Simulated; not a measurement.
# ZrOs: strain and displacement

```
CELL_PARAMETERS angstrom
3.27649 0.00000 0.00000
0.00000 3.27649 0.00000
0.00000 0.00000 3.27649
ATOMIC_POSITIONS crystal
Zr 0.50000 0.50000 0.50000
Os 0.00000 0.00000 0.00000
```

Atom numbers follow the list: Zr1, Os2.

Structure from Materials Project entry mp-11541 (possibly hypothetical), not relaxed further.

Spin–orbit coupling is left out, though it moves levels of the heavy atoms by tenths of an eV or more.

The calculation used DFT, PBE, all-electron LAPW, scalar-relativistic.

Sampling and basis: a Γ-centred 11×11×11 k mesh, Fermi–Dirac smearing of 0.05 eV, basis error target 0.25 meV/atom, no spin polarisation.

The unchanged cell is at 1.15 GPa.

In a metal, stresses and small energies carry noise from the k mesh.

x, y and z are the Cartesian axes of the cell as listed; fractional coordinates follow a strain, and an engineering shear is twice the off-diagonal strain component.

Task: With this change (z strained by -3 % at fixed volume), what becomes of the energy and stress?

Result: Energy change +18 meV/atom; stress change (xx, yy, zz, yz, xz, xy) -3.53, -3.53, 7.43, 0.00, 0.00, 0.00 GPa, compression positive.

With z strained by +1.5 % at fixed volume: energy change +4 meV/atom; stress change (xx, yy, zz, yz, xz, xy) 1.56, 1.56, -3.08, 0.00, 0.00, 0.00 GPa, compression positive.

With atom 1 (Zr) moved by (0.0289, 0.0289, 0.0289) Å: energy change +5 meV/atom; stress change (xx, yy, zz, yz, xz, xy) 0.18, 0.18, 0.18, 0.06, 0.06, 0.06 GPa, compression positive; change of the force on Zr1 (-0.211, -0.211, -0.211) eV/Å.

Task: What force constant does this one finite step give for Zr1 along its displacement (all its periodic images move with it)?

Result: k = −ΔF·u/|u|² = 7.31 eV/Å², so the force pulls the atom back.

Time and hardware: 4 timed runs behind this (inputs of 2 atoms) took 26 s to 2.2 min of wall time each, on one thread of Intel Xeon Platinum 8259CL (Skylake/Cascade Lake), where recorded. Launch command of the longest: `dft run input.yaml --threads 1 --pin off --max-ram 2048MiB --backend cpu --events-out ev --progress --plain --runs-dir out`. Some hosts were shared with other jobs. The program was a development build.
